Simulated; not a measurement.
The calculation used DFT PBE, scalar-relativistic, plane waves, PAW. All cells share a 420 eV cutoff and Γ-centred k meshes spaced at most about 0.3 Å⁻¹ (about 0.25 or finer for metals, 2π included). No spin polarisation in the final relaxations.

These are static total energies at zero pressure.

Two relaxed structures of TaCo3:

A.

```yaml
crystal:
  lattice:
    - [5.16690, 0.00000, 0.00000]
    - [-2.58345, 4.47467, 0.00000]
    - [0.00000, 0.00000, 4.15143]
  atoms:
    - { symbol: Ta, position: [0.66667, 0.33333, 0.75000] }
    - { symbol: Ta, position: [0.33333, 0.66667, 0.25000] }
    - { symbol: Co, position: [0.15809, 0.31619, 0.75000] }
    - { symbol: Co, position: [0.68381, 0.84191, 0.75000] }
    - { symbol: Co, position: [0.15809, 0.84191, 0.75000] }
    - { symbol: Co, position: [0.84191, 0.68381, 0.25000] }
    - { symbol: Co, position: [0.31619, 0.15809, 0.25000] }
    - { symbol: Co, position: [0.84191, 0.15809, 0.25000] }
```

B.

```yaml
crystal:
  lattice:
    - [3.63533, 0.00000, 0.00000]
    - [0.00000, 3.63533, 0.00000]
    - [0.00000, 0.00000, 3.63533]
  atoms:
    - { symbol: Ta, position: [0.00000, 0.00000, 0.00000] }
    - { symbol: Co, position: [0.00000, 0.50000, 0.50000] }
    - { symbol: Co, position: [0.50000, 0.00000, 0.50000] }
    - { symbol: Co, position: [0.50000, 0.50000, 0.00000] }
```

**Question.** Which is lower in energy, and by how much?

**Answer.** They are level within the accuracy (4 meV/atom apart, with B the lower in these runs). A has the Ni3Sn (D0_19) type, space group P6_3/mmc (No. 194), 12.0 Å³/atom and no gap on its mesh; B has the Cu3Au (L1_2) type, space group Pm-3m (No. 221), 12.0 Å³/atom and no gap. In A, Ta is surrounded by 12 Co at 2.58–2.60 Å and 6 Ta at 3.63 Å; around Co lie 6 Co at 2.45–2.51 Å, 4 Ta at 2.58–2.60 Å and 2 Co at 2.72 Å. In B, Ta is surrounded by 12 Co at 2.57 Å and 6 Ta at 3.64 Å; Co has 4 Ta at 2.57 Å and 8 Co at 2.57 Å. Origin: A is a Materials Project cell, relaxed; B is a cell as deposited in COD, relaxed.

The k mesh leaves some 4 meV/atom of noise in the energy of each metallic cell. These runs have no spin–orbit coupling, which can matter for Ta. Trial moments died out on the coarse mesh in P6_3/mmc and Pm-3m; another magnetic start might hold.

Wall times with 4 to 8 atoms in the input, where recorded: PBE single point (2 runs), 77 s to 2 min each; PBE cell relaxation (2 runs), 25 s to 4.4 min each. They ran on one thread of Arm Neoverse V2. Launch command: `dft run input.yaml --threads 1 --pin off --max-ram 2560MiB --backend cpu --events-out ev --progress --plain --runs-dir out`. This isn't a like-for-like benchmark. The hosts were shared with other jobs. The program was a development build.
